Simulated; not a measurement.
The system is Bi2Pd (Urvantsevite).

```xyz
3
Lattice="-1.6810 1.6810 6.4915 1.6810 -1.6810 6.4915 1.6810 1.6810 -6.4915" Properties=species:S:1:pos:R:3 pbc="T T T"
Bi    0.0000    0.0000    8.2702
Bi    0.0000    0.0000    4.7128
Pd    0.0000    0.0000    0.0000
```

```yaml
Program: an electronic-structure code
Task: relaxation of cell and atoms
Functional: PBE
Dispersion: D3(BJ)
Potentials_or_basis: built-in PAW
Cutoff: "420 eV (not typed: the program's choice for these potentials)"
k_mesh: 11 × 11 × 11
Occupations: fermi-dirac, width 0.05 eV
Spin: no spin polarisation
```

At the start: volume 24.46 Å³/atom.

**Question.** Where does the relaxation end?

**Answer.** It ends after 6 steps and the volume is 24.05 Å³/atom (-1.7 %); space group I4/mmm (No. 139, to 0.05 Å).

The path:
```csv
step,energy change (eV),largest force (eV/Å),volume (Å³)
1,0.0000,0.1032,73.37
2,-0.0073,0.0127,72.31
3,-0.0079,0.0114,72.18
4,-0.0079,0.0145,72.09
5,-0.0079,0.0002,72.15
6,-0.0076,0.0002,72.15
```

Final structure:
```
Bi Pd
1.0
    -1.68251    1.68251    6.37136
     1.68251   -1.68251    6.37136
     1.68251    1.68251   -6.37136
Bi Pd
2 1
Direct
  0.63931 0.63931 0.00000
  0.36069 0.36069 0.00000
  0.00000 0.00000 0.00000
```

Caveat: the plane-wave basis is chosen anew once the cell has moved, so the energies of steps on either side of that aren't comparable; pairwise dispersion overbinds metals, which lowers pressure and volume.

Cost: the PBE+D3(BJ) cell relaxation behind this (3 atoms in its input) took 33 s on 2 threads of Intel Xeon Platinum 8488C (Sapphire Rapids), with a peak memory of 0.59 GiB. Launch command: `dft run input.yaml --threads 2 --pin off --max-ram 5632MiB --backend cpu --events-out ev --progress --plain --runs-dir out`. The host was shared, and the program was a development build.
